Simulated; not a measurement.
**How far is PAW off for Li$_{3}$Hg?**

```
CELL_PARAMETERS angstrom
0.00000 3.28050 3.28050
3.28050 0.00000 3.28050
3.28050 3.28050 0.00000
ATOMIC_POSITIONS crystal
Li 0.25000 0.25000 0.25000
Li 0.75000 0.75000 0.75000
Li 0.50000 0.50000 0.50000
Hg 0.00000 0.00000 0.00000
```

Atoms are numbered in the order listed.

The conventional cell has a = 6.561 Å, b = 6.561 Å, c = 6.561 Å, α = 90.00°, β = 90.00°, γ = 90.00°. Li (atom 1) has 4 Li at 2.84 Å and 4 Hg at 2.84 Å as nearest neighbours. Li (atom 3) has 8 Li at 2.84 Å as nearest neighbours. Around Hg (atom 4) lie 8 Li at 2.84 Å.

The geometry is COD entry 1539517, unchecked; take it as a test cell. It is an old determination, and later ones may differ.

No spin–orbit coupling, which matters for the heavy atoms here.

All numbers are computed: DFT, LDA, PAW with the program's default frozen-core files, scalar-relativistic; DFT, LDA, all-electron PAW with datasets made for the crystal, scalar-relativistic; DFT, LDA, all-electron LAPW, scalar-relativistic.

For PAW: a Γ-centred 10×10×10 k mesh, Fermi–Dirac smearing of 0.08 eV, cutoff 420 eV, no spin polarisation; the PAW files were made with PBE, and the program remakes their frozen cores for this functional. The crystal-made all-electron datasets (AE datasets) take a cutoff of 260 eV at this cell. LAPW targets a basis error of 0.5 meV/atom. The runs share mesh, smearing and spin set-up. Plane-wave (PAW) pressures include the program's estimate of the Pulay term.

Stress and pressure are positive in compression.

Levels count from the Fermi level.

```csv
quantity,PAW,AE datasets,LAPW
pressure (GPa),-2.93,-2.92,-2.92
highest filled level at K (eV),-1.222,-1.222,-1.222
lowest empty level at K (eV),0.218,0.219,0.219
highest filled level at U (eV),-1.222,-1.222,-1.222
lowest empty level at U (eV),0.218,0.219,0.219
highest filled level at Γ (eV),-6.443,-6.443,-6.443
lowest empty level at Γ (eV),3.134,3.134,3.134
```

PAW's pressure differs from the LAPW value by about 0.01 GPa or less. Datasets made for the crystal and LAPW share parts of one code, so their agreement isn't an independent check.

Run times: 3 timed runs behind this (inputs of 4 atoms) needed 7.4 to 19 s of wall time each, on one thread of Intel Xeon 6975P-C (Granite Rapids). Launch command: `dft run input.yaml --threads 1 --pin off --max-ram 4096MiB --backend cpu --events-out ev --progress --plain --runs-dir out`. The hosts were shared, so the times are rough. The program was a development build.
